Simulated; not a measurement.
Here is a calculation.

input.yaml

```yaml
crystal:
  lattice:
    - [1.990968, -2.15355, 0.0]
    - [1.990968, 2.15355, 0.0]
    - [0.0, 0.0, 5.155928]
  atoms:
    - { symbol: Cu, position: [0.5, 0.0, 0.0] }
    - { symbol: Cu, position: [0.0, 0.5, 0.5] }
    - { symbol: O, position: [0.5, 0.5, 0.25] }
    - { symbol: O, position: [0.5, 0.5, 0.75] }
hamiltonian:
  xc: pbesol
  pseudopotentials: { kind: paw }
  hubbard: { sites: [{ species: Cu, l: d, u_eff: 6.0 }] }
kpoints:
  mp_grid: { grid: [9, 9, 5] }
scf:
  occupations: { method: fermi_dirac, width: 0.05 }
output:
  forces: true
  stress: true
  eigenvalues: true
relax:
  f_tol: 0.01
  max_steps: 40
  cell: { stress_tol: 0.05 }
```

Potentials or basis: built-in PAW.

Launch:

```bash
$ dft run input.yaml --threads 2 --pin off --max-ram 5632MiB --backend cpu --events-out ev --progress --plain --runs-dir out
```

(1) Estimate the relaxed volume.

(2) Predict the band gap on the k mesh.

(3) Predict the space group after relaxing (to 0.05 Å).

(4) Predict the relaxed cell.

## Answers

(1) 10.89 Å³/atom.

(2) none (metal or under the smearing width).

(3) Cccm (No. 66).

(4) a = 2.916 Å, b = 2.916 Å, c = 5.122 Å, α = 90.00°, β = 90.00°, γ = 90.71°.

Caveat: the pressure holds a Pulay correction of +0.7 GPa for the finite cutoff; the run has no spin polarisation; U without spin polarisation on a metal has little footing; the PAW data sets come from PBE, with cores solved anew for the run's functional, which leaves a small shift of forces and pressure.

Cost: the PBEsol+U cell relaxation behind this (4 atoms in its input) took 2.2 min on 2 threads of Intel Xeon at 2.5 GHz (Skylake/Cascade Lake), with a peak memory of 0.46 GiB. The host was shared, and the program was a development build.
